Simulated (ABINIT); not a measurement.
# InTe (Fm-3m) in ABINIT: settings compared, part 2 of 2

ABINIT 10.8.3 (patched build). Earlier steps stand in the parts before.

**3. Band structure, LDA-PZ**

run.abi reads:

```
# Datasets: ground state, then fixed potential
ndtset 2

# Pseudopotentials
pp_dirpath "./"
pseudos "Te.LDA_PW-JTH.xml, In.LDA_PW-JTH.xml"

# Structure
acell 4.3557777721 4.3557777721 4.3557777721 Angstrom
rprim
     0.0000000000     0.7071067812     0.7071067812
     0.7071067812     0.0000000000     0.7071067812
     0.7071067812     0.7071067812     0.0000000000
ntypat 2
znucl 52 49
natom 2
typat 1 2
xred
     0.5000000000     0.5000000000     0.5000000000
     0.0000000000     0.0000000000     0.0000000000

# Plane-wave basis
ecut 462.593566 eV
pawecutdg 34.0

# Exchange and correlation
ixc 2

# Bands and occupations
occopt 3
tsmear 0.00183747

# SCF cycle
nstep 100

# Output
iomode 3
prtwf 0
prteig 0
prtebands 0
prtden1 1

# Dataset 1
kptopt1 1
ngkpt1 8 8 8
nshiftk1 1
shiftk1 0.0 0.0 0.0
nband1 14
tolvrs1 1.0e-9

# Dataset 2: bands along G-X-W-K-G-L-U-W-L-K
iscf2 -2
getden2 1
nband2 18
nbdbuf2 2
tolwfr2 1.0e-12
kptopt2 -9
ndivsm2 6
prteig2 1
kptbounds2
     0.0000000000     0.0000000000     0.0000000000
     0.5000000000     0.0000000000     0.5000000000
     0.5000000000     0.2500000000     0.7500000000
     0.3750000000     0.3750000000     0.7500000000
     0.0000000000     0.0000000000     0.0000000000
     0.5000000000     0.5000000000     0.5000000000
     0.6250000000     0.2500000000     0.6250000000
     0.5000000000     0.2500000000     0.7500000000
     0.5000000000     0.5000000000     0.5000000000
     0.3750000000     0.3750000000     0.7500000000
```

Potentials or basis: JTH PAW LDA v2.0.

Launch:

```bash
abinit run.abi > log 2>&1
```

run.abo:

```text
.Version 10.8.3 of ABINIT
 DATASET    1 : space group Fm -3 m (#225); Bravais cF (face-center cubic)
================================================================================
 Values of the parameters that define the memory need for DATASET  1.
     intxc =       0    ionmov =       0      iscf =      17    lmnmax =      18
     lnmax =       6     mgfft =      32  mpssoang =       3    mqgrid =    3001
     natom =       2  nloc_mem =       2    nspden =       1   nspinor =       1
    nsppol =       1      nsym =      48    n1xccc =       1    ntypat =       2
    occopt =       3   xclevel =       1
       mpw =        1334          nfft =       32768          nkpt =          29
 PAW method is used; the additional fine FFT grid is defined by:
   mgfftf=        45    nfftf =     91125
================================================================================
================================================================================

 DATASET    2 : space group Fm -3 m (#225); Bravais cF (face-center cubic)
================================================================================
 Values of the parameters that define the memory need for DATASET  2.
     intxc =       0    ionmov =       0      iscf =      -2    lmnmax =      18
     lnmax =       6     mgfft =      32  mpssoang =       3    mqgrid =    3001
     natom =       2  nloc_mem =       2    nspden =       1   nspinor =       1
    nsppol =       1      nsym =      48    n1xccc =       1    ntypat =       2
    occopt =       3   xclevel =       1
       mpw =        1351          nfft =       32768          nkpt =         103
 PAW method is used; the additional fine FFT grid is defined by:
   mgfftf=        45    nfftf =     91125
[... 1088 lines left out ...]
   0.24974    0.25769
 kpt#   5, nband= 18, wtk=  1.00000, kpt=  0.1176  0.0000  0.1176 (reduced coord)
[... 381 lines left out ...]
  -0.13894   -0.08348    0.08062    0.08455    0.16330    0.18383    0.28103    0.28456
   0.39985    0.44736
 kpt# 101, nband= 18, wtk=  1.00000, kpt=  0.4000  0.4000  0.7000 (reduced coord)
  -0.59437   -0.58996   -0.58868   -0.58776   -0.58739   -0.45974   -0.28035   -0.21405
  -0.14461   -0.09284    0.09118    0.09785    0.16456    0.18370    0.28615    0.29385
   0.40247    0.45851
 kpt# 102, nband= 18, wtk=  1.00000, kpt=  0.3875  0.3875  0.7250 (reduced coord)
  -0.59485   -0.58983   -0.58877   -0.58766   -0.58734   -0.45758   -0.27316   -0.22437
  -0.14956   -0.10120    0.09584    0.11023    0.16266    0.18847    0.29080    0.30861
   0.40422    0.46258
 kpt# 103, nband= 18, wtk=  1.00000, kpt=  0.3750  0.3750  0.7500 (reduced coord)
  -0.59523   -0.58970   -0.58887   -0.58756   -0.58728   -0.45623   -0.26695   -0.23039
  -0.15371   -0.10865    0.09464    0.12125    0.16199    0.19484    0.29879    0.32015
   0.41048    0.45153

== END DATASET(S) ==============================================================
================================================================================

 -outvars: echo values of variables after computation  --------
            acell      8.2312270546E+00  8.2312270546E+00  8.2312270546E+00 Bohr
           etotal1    -6.6623517944E+01
            fcart1    -0.0000000000E+00 -0.0000000000E+00 -0.0000000000E+00
                      -0.0000000000E+00 -0.0000000000E+00 -0.0000000000E+00
            rprim      0.0000000000E+00  7.0710678120E-01  7.0710678120E-01
                       7.0710678120E-01  0.0000000000E+00  7.0710678120E-01
                       7.0710678120E-01  7.0710678120E-01  0.0000000000E+00
           strten1     7.0086808803E-05  7.0086808803E-05  7.0086808803E-05
                       0.0000000000E+00  0.0000000000E+00  0.0000000000E+00
           xangst      3.0800000001E+00  3.0800000001E+00  3.0800000001E+00
                       0.0000000000E+00  0.0000000000E+00  0.0000000000E+00
             xred      5.0000000000E-01  5.0000000000E-01  5.0000000000E-01
                       0.0000000000E+00  0.0000000000E+00  0.0000000000E+00
 Calculation completed.
```

Hardware: 1 thread of Arm Neoverse V1, shared host.

What came out:

* Free energy: -1812.9183 eV
* Band gap on the k mesh: none (metal or under the smearing width)
* Valence electrons inside the program's atomic spheres: Te 3.12; In 11.12

Levels at the corners of the path, in eV from the Fermi level:
```
point  band 6  band 7  band 8  band 9  band 10  band 11  band 12  band 13  band 14  band 15
    Γ  -12.72   -2.46   -1.66   -1.66    -1.66     5.33     5.33     5.33     5.64     5.64
    X  -10.93   -5.30   -4.22   -3.30    -3.30     2.75     6.86     6.86     7.93    10.99
    W  -10.95   -5.63   -4.47   -4.47     0.25     2.49     5.32     5.32     8.14     8.14
    K  -11.00   -5.85   -4.86   -2.77    -1.55     3.99     4.71     5.82     6.71     9.54
    Γ  -12.72   -2.46   -1.66   -1.66    -1.66     5.33     5.33     5.33     5.64     5.64
    L  -11.56   -7.08   -1.38   -1.38     1.00     1.86     1.86     2.03     8.75    10.04
    U  -11.00   -5.85   -4.86   -2.77    -1.55     3.99     4.71     5.82     6.71     9.54
    W  -10.95   -5.63   -4.47   -4.47     0.25     2.49     5.32     5.32     8.14     8.14
    L  -11.56   -7.08   -1.38   -1.38     1.00     1.86     1.86     2.03     8.75    10.04
    K  -11.00   -5.85   -4.86   -2.77    -1.55     3.99     4.71     5.82     6.71     9.54
```

Caveat: spin-orbit coupling is left out, which moves the levels of the heavy elements.

**4. Band structure, AM05**

Changes to run.abi since step 3:

```diff
@@ -5,3 +5,3 @@
 pp_dirpath "./"
-pseudos "Te.LDA_PW-JTH.xml, In.LDA_PW-JTH.xml"
+pseudos "Te.GGA_PBE-JTH.xml, In.GGA_PBE-JTH.xml"
 
@@ -17,4 +17,4 @@
 typat 1 2
-xred
-     0.5000000000     0.5000000000     0.5000000000
+xcart
+     5.8203564638     5.8203564638     5.8203564638
      0.0000000000     0.0000000000     0.0000000000
@@ -22,3 +22,3 @@
 # Plane-wave basis
-ecut 462.593566 eV
+ecut 17.0
 pawecutdg 34.0
@@ -26,3 +26,3 @@
 # Exchange and correlation
-ixc 2
+ixc -120135
 
@@ -57,3 +57,3 @@
 kptopt2 -9
-ndivsm2 6
+ndivsm2 8
 prteig2 1
```

Potentials or basis: JTH PAW PBE v2.0.

Launch:

```bash
abinit run.abi > log 2>&1
```

It converged, with:

```yaml
Free_energy: -1806.1001 eV
Band_gap_on_the_k_mesh: none (metal or under the smearing width)
Valence_electrons_inside_the_program's_atomic_spheres: Te 3.11; In 11.10
```

Levels at the corners of the path, in eV from the Fermi level:
| point | band 7 | band 8 | band 9 | band 10 | band 11 | band 12 | band 13 | band 14 |
| --- | --- | --- | --- | --- | --- | --- | --- | --- |
| Γ | -2.36 | -1.71 | -1.71 | -1.71 | 5.37 | 5.37 | 5.37 | 5.52 |
| X | -5.36 | -4.16 | -3.37 | -3.37 | 2.66 | 6.91 | 6.91 | 7.98 |
| W | -5.62 | -4.54 | -4.54 | 0.24 | 2.50 | 5.26 | 5.26 | 8.17 |
| K | -5.86 | -4.93 | -2.84 | -1.55 | 3.94 | 4.71 | 5.82 | 6.71 |
| Γ | -2.36 | -1.71 | -1.71 | -1.71 | 5.37 | 5.37 | 5.37 | 5.52 |
| L | -7.10 | -1.46 | -1.46 | 0.99 | 1.84 | 1.84 | 2.07 | 8.74 |
| U | -5.86 | -4.93 | -2.84 | -1.55 | 3.94 | 4.71 | 5.82 | 6.71 |
| W | -5.62 | -4.54 | -4.54 | 0.24 | 2.50 | 5.26 | 5.26 | 8.17 |
| L | -7.10 | -1.46 | -1.46 | 0.99 | 1.84 | 1.84 | 2.07 | 8.74 |
| K | -5.86 | -4.93 | -2.84 | -1.55 | 3.94 | 4.71 | 5.82 | 6.71 |

Caveat: spin-orbit coupling is left out, which moves the levels of the heavy elements.

**5. The runs side by side**

```tsv
task	level	potentials or basis	cutoff (eV)	fine-grid cutoff	gap on the mesh (eV)
equation of state	LDA	JTH PAW LDA v2.0 sp	408	816.342 eV	-
band structure	LDA-PZ	JTH PAW LDA v2.0	463	925.187 eV	none
band structure	AM05	JTH PAW PBE v2.0	463	925.187 eV	none
```

Alike in all rows: no spin polarisation; cell as given; k mesh 8 × 8 × 8; smearing fermi-dirac 0.05 eV.

Caveats: spin-orbit coupling is left out, which moves the levels of the heavy elements (some runs); pressures at fixed basis lie under the slope of the energies (some runs); this set keeps more shells in the core, which shifts pressures and gaps (some runs).

Total energies depend on the potentials used, so only differences within one code and one set of settings carry meaning.
